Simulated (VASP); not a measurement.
# TiSi (Cmmm) in VASP: a series of runs, part 2 of 2

VASP 6.6.1. Earlier steps stand in the parts before.

## 3. Single point, PBEsol (strained and moved within a subgroup)

Contents of INCAR:

```
SYSTEM = TiSi
ALGO     = Fast           ! electronic algorithm
EDIFF    = 1E-6           ! SCF threshold, eV
ENCUT    = 520            ! plane-wave cutoff, eV
GGA      = PS             ! functional
ISIF     = 2              ! what is computed and relaxed
ISMEAR   = 0              ! smearing method
LASPH    = .True.         ! aspherical terms in the spheres
LCHARG   = .False.        ! write CHGCAR
LREAL    = .False.        ! projectors in reciprocal space
LWAVE    = .False.        ! write WAVECAR
NBANDS   = 15             ! bands
NELM     = 100            ! most SCF steps
PREC     = Accurate       ! precision mode
SIGMA    = 0.1            ! smearing width, eV
```

Contents of KPOINTS:

```
k-points
0
Gamma
  12 12 10
  0 0 0
```

Contents of POSCAR:

```
TiSi
1.0
    1.9700627619     -2.1563765192      0.1270574400
    1.9700627619      2.1563765192     -0.1270574400
    0.0000000000     -0.2282360400      3.7956794632
Ti Si
1 1
Direct
    0.5297043299      0.4702956701      0.0214748055
   -0.0297043299      0.0297043299      0.4785251945
```

Potentials or basis: VASP PAW PBE potentials, release 64 (Ti_sv, Si).

Started as:

```sh
$ cat potpaw_PBE.64/Ti_sv/POTCAR potpaw_PBE.64/Si/POTCAR > POTCAR
$ mpirun -np 1 vasp_std > vasp.out
```

OUTCAR:

```text
SYSTEM = TiSi
   EDIFF = 1E-6
   ENCUT = 520
   GGA = PS
   ISIF = 2
   ISMEAR = 0
   LASPH = .True.
   LREAL = .False.
   NELM = 100
   PREC = Accurate

 ion  position               nearest neighbor table
   1  0.530  0.470  0.021-   2 2.62   2 2.62   2 2.64   2 2.73   2 2.80   2 2.89   2 2.89
   2  0.970  0.030  0.479-   1 2.62   1 2.62   1 2.64   1 2.73   1 2.80   1 2.89   1 2.89

  LATTYP: Found a base centered monoclinic cell.
 ALAT       =     4.3202329963
 B/A-ratio  =     0.9120169044
 C/A-ratio  =     0.8801690202
 COS(beta)  =    -0.1186318175

  Lattice vectors:

 A1 = (   1.9700627619,   2.1563765192,  -0.1270574400)
 A2 = (  -1.9700627619,   2.1563765192,  -0.1270574400)
 A3 = (   0.0000000000,  -0.2282360400,   3.7956794632)

Analysis of symmetry for initial positions (statically):
=====================================================================
 Subroutine PRICEL returns:
 Original cell was already a primitive cell.

 Routine SETGRP: Setting up the symmetry group for a
 base centered monoclinic supercell.

 Subroutine GETGRP returns: Found  2 space group operations
 (whereof  2 operations were pure point group operations)
 out of a pool of  4 trial point group operations.

[... 181 lines left out ...]
      8       8.1144      2.00000
      9      10.2251      0.00000
     10      10.6690      0.00000
     11      11.4215      0.00000
     12      13.4630      0.00000
     13      13.7658      0.00000
     14      15.0670      0.00000
[... 401 lines left out ...]
      2     -24.2564      2.00000
      3     -24.2121      2.00000
      4     -23.9844      2.00000
      5       0.8786      2.00000
      6       4.3976      2.00000
      7       6.9756      2.00000
      8       8.5459      2.00000
      9       9.0181      0.04999
     10       9.9083      0.00000
     11      12.0629      0.00000
     12      13.2905      0.00000
     13      14.1752      0.00000
     14      15.4424      0.00000
     15      16.9220      0.00000

 [... further k-points ...]

------------------------ aborting loop because EDIFF is reached ----------------------------------------

  FORCE on cell =-STRESS in cart. coord.  units (eV):
  Direction    XX          YY          ZZ          XY          YZ          ZX
  --------------------------------------------------------------------------------------
  -------------------------------------------------------------------------------------
  Total       -3.2113249     -1.5242160     -1.6178187      0.0000000      0.0685501      0.0000000
  in kB     -160.1076497    -75.9931339    -80.6599009      0.0000000      3.4177163      0.0000000
  external PRESSURE =    -105.5868948 kB  Pullay stress =       0.0000000 kB

 VOLUME and BASIS-vectors are now :
 -----------------------------------------------------------------------------
  energy-cutoff  :      520.00
  volume of cell :       32.14
      direct lattice vectors                 reciprocal lattice vectors
     1.970062762 -2.156376519  0.127057440     0.253799021 -0.232694889 -0.013992056
     1.970062762  2.156376519 -0.127057440     0.253799021  0.232694889  0.013992056
     0.000000000 -0.228236040  3.795679463     0.000000000  0.015578564  0.264394188

 POSITION                                       TOTAL-FORCE (eV/Angst)
 -----------------------------------------------------------------------------------
      1.97006     -0.13301      0.08906         0.000000      0.188743     -0.652259
      1.97006     -2.13749      1.93584         0.000000     -0.188743      0.652259
 -----------------------------------------------------------------------------------
    total drift:                               -0.000000      0.001163     -0.000445

  FREE ENERGIE OF THE ION-ELECTRON SYSTEM (eV)
  ---------------------------------------------------
  free  energy   TOTEN  =       -15.0446152585 eV

  energy  without entropy=      -15.0410744015  energy(sigma->0) =      -15.04284483
```

stdout:

```text
POSCAR found type information on POSCAR TiSi
 POSCAR found :  2 types and       2 ions
 scaLAPACK will be used
 -----------------------------------------------------------------------------
|                                                                             |
|                                                                             |
|     You enforced a specific xc type in the INCAR file but a different       |
|     I HOPE YOU KNOW WHAT YOU ARE DOING!                                     |
|                                                                             |
 -----------------------------------------------------------------------------

 LDA part: xc-table for (Slater+PW92), standard interpolation
 POSCAR, INCAR and KPOINTS ok, starting setup
 FFT: planning ... GRIDC
 FFT: planning ... GRID_SOFT
 FFT: planning ... GRID
 WAVECAR not read
 entering main loop
WARNING in EDDRMM: call to ZHEGV failed, returncode =   8  4     13
WARNING in EDDRMM: call to ZHEGV failed, returncode =   8  4     15
WARNING in EDDRMM: call to ZHEGV failed, returncode =   6  3     12
WARNING in EDDRMM: call to ZHEGV failed, returncode =   8  4      6
WARNING in EDDRMM: call to ZHEGV failed, returncode =   8  4      5
WARNING in EDDRMM: call to ZHEGV failed, returncode =   6  3      6
WARNING in EDDRMM: call to ZHEGV failed, returncode =   6  3      7
WARNING in EDDRMM: call to ZHEGV failed, returncode =   6  3     10
WARNING in EDDRMM: call to ZHEGV failed, returncode =   8  4     15
WARNING in EDDRMM: call to ZHEGV failed, returncode =   8  4      5
```

Run time: 3.9 min. Hardware: 1 thread of Intel Xeon Platinum 8488C (Sapphire Rapids), shared host; peak memory 0.3 GiB.

What came out:

```
Free energy            : -15.0446 eV
Pressure               : -10.6 GPa
Largest force          : 0.679 eV/Å
Band gap on the k mesh : none (metal or under the smearing width)
```

Forces in eV/Å, atoms in the order of the input:
```
Ti   0.000  0.189 -0.652
Si   0.000 -0.189  0.652
```

Levels at points of the mesh, in eV from the Fermi level:
| k point | band 6 | band 7 | band 8 | band 9 | band 10 | band 11 |
| --- | --- | --- | --- | --- | --- | --- |
| (0.00, 0.00, 0.00) | -2.24 | -1.15 | -0.77 | 1.35 | 1.79 | 2.54 |
| (0.50, 0.00, 0.00) | -5.83 | -2.28 | -0.57 | 1.03 | 1.89 | 3.60 |
| (0.50, 0.50, 0.00) | -3.40 | -2.21 | -1.10 | -0.59 | -0.10 | 2.44 |
| (0.00, 0.00, 0.50) | -6.04 | -0.89 | 0.53 | 0.58 | 1.29 | 2.58 |
| (0.50, 0.00, 0.50) | -4.41 | -2.58 | -1.47 | 1.19 | 1.36 | 1.68 |
| (0.50, 0.50, 0.50) | -3.70 | -3.53 | -2.93 | 1.78 | 2.13 | 3.14 |

Caveat: the PAW data sets were made with another functional, which shifts forces and pressure a little.
